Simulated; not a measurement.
# MgF2 (Sellaite): convergence with xc grid

Input of the first run (xc grid 1); the others differ in this setting and in those tied to it:

input.yaml

```yaml
crystal:
  lattice:
    - [4.625, 0.0, 0.0]
    - [0.0, 4.625, 0.0]
    - [0.0, 0.0, 3.052]
  atoms:
    - { symbol: Mg, position: [0.499491, 0.498556, 0.492573] }
    - { symbol: Mg, position: [-0.002854, -0.006261, -0.012703] }
    - { symbol: F, position: [0.804891, 0.198522, 0.504082] }
    - { symbol: F, position: [0.698019, 0.680444, -0.005814] }
    - { symbol: F, position: [0.200171, 0.79432, 0.494813] }
    - { symbol: F, position: [0.304842, 0.303637, 0.005682] }
hamiltonian:
  xc: pbe
  pseudopotentials: { kind: paw }
kpoints:
  mp_grid: { grid: [4, 4, 6] }
scf:
  occupations: { method: fermi_dirac, width: 0.1 }
output:
  forces: true
  stress: true
  eigenvalues: true
basis:
  xc_grid: 1
```

Potentials or basis: built-in PAW.

Command:

```sh
$ dft run input.yaml --threads 2 --pin off --max-ram 5632MiB --backend cpu --events-out ev --progress --plain --runs-dir out
```

The cell isn't the ideal one: atoms moved at random, drawn with an rms of 0.05 Å.

Hardware: 2 threads of AMD EPYC 9R45 96-Core Processor (Zen 5), with other jobs on the host.

```tsv
xc grid	energy less the tightest run, at zero smearing (meV/atom)	SCF cycles	CPU time (s)	peak memory (GiB)
1	-0.01	6	2.1	0.37
2	0.01	6	2.2	0.39
3	0.00	6	2.4	0.4
4	0.00	6	2.6	0.44
5	0.00	6	3	0.5
```

Against the tightest run, the energy stays within 1 meV/atom from 1 on. The tightest run that finished is the yardstick and may itself not be fully converged.
